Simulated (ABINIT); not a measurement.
Input of an ABINIT 10.8.3 (patched build) run:

File run.abi:

```
pp_dirpath "./"
pseudos "Ga.GGA_PBE-JTH.xml, Cu.GGA_PBE-JTH.xml"

acell 5.3479249327 5.3479249327 11.0341108417
rprim
     1.0000000000     0.0000000000     0.0000000000
     0.0000000000     1.0000000000     0.0000000000
     0.0000000000     0.0000000000     1.0000000000
ntypat 2
znucl 31 29
natom 3
typat 1 1 2
xcart
     1.4150000000     1.4150000000     4.1164950000
     1.4150000000     1.4150000000     1.7225050000
     0.0000000000     0.0000000000     0.0000000000 Angstrom

ecut 707.496042 eV
pawecutdg 48.0
pawxcdev 0

kptopt 1
ngkpt 9 9 5
nshiftk 1
shiftk 0.0 0.0 0.0

ixc 11

nband 27
occopt 3
tsmear 0.00183747

nstep 100
tolvrs 1.0e-9

iomode 3
prtwf 0
prtden 0
prteig 0
prtebands 0
enunit 2
```

Potentials or basis: JTH PAW PBE v2.0.

Launch:

```sh
$ abinit run.abi > log 2>&1
```

Estimate the largest force.

0.944 eV/Å.

Estimate the pressure.

1.2 GPa.

Predict the band gap on the k mesh.

none (metal or under the smearing width).

Stress tensor (GPa, compression positive):
```
0.22 0.00 0.00
0.00 0.22 0.00
0.00 0.00 3.07
```

Time and hardware: the PBE single point behind this (3 atoms in its input) took 2.1 min (wall time) on one thread of Arm Neoverse V2. The host was shared with other jobs, which can slow a run.
